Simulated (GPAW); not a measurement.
NbB2:

```
CELL_PARAMETERS angstrom
3.08600 0.00000 0.00000
-1.54300 2.67255 0.00000
0.00000 0.00000 3.30600
ATOMIC_POSITIONS crystal
Nb 0.00000 0.00000 0.00000
B 0.66667 0.33333 0.50000
B 0.33333 0.66667 0.50000
```

```yaml
Program: GPAW 26.7.0
Task: relaxation of cell and atoms
Functional: PBEsol
Dispersion: D4
Potentials_or_basis: PAW data sets generated in the run's folder for this functional
Cutoff: 800 eV
Basis: pw
k_mesh: 7 × 7 × 6
Occupations: fermi-dirac, width 0.05 eV
Spin: no spin polarisation
```

At the start: pressure -4.8 GPa; volume 9.09 Å³/atom.

Q: Where does the relaxation end?

A: Over 5 steps the energy falls by 2.2 meV/atom and the volume is 8.94 Å³/atom (-1.6 %); space group P6/mmm (No. 191, to 0.05 Å).

The path:
| step | energy change (eV) | largest force (eV/Å) | pressure (GPa) | volume (Å³) |
| --- | --- | --- | --- | --- |
| 1 | 0.0000 | 0.0000 | -4.77 | 27.27 |
| 2 | -0.0027 | 0.0000 | -3.64 | 27.16 |
| 3 | -0.0064 | 0.0000 | 0.16 | 26.82 |
| 4 | -0.0064 | 0.0000 | 0.11 | 26.82 |
| 5 | -0.0066 | 0.0000 | -0.03 | 26.83 |

Final structure:
```
Nb B
1.0
     3.07574    0.00000    0.00000
    -1.53787    2.66367    0.00000
     0.00000    0.00000    3.27490
Nb B
1 2
Direct
  0.00000 0.00000 0.00000
  0.66667 0.33333 0.50000
  0.33333 0.66667 0.50000
```

Caveat: the real-space grid changes only in steps as the cell moves; pairwise dispersion overbinds metals, which lowers pressure and volume.

The PBEsol+D4 cell relaxation behind this (3 atoms in its input) took 2.8 min (wall time) on one thread of Arm Neoverse V1. The host was shared, so the time is rough.
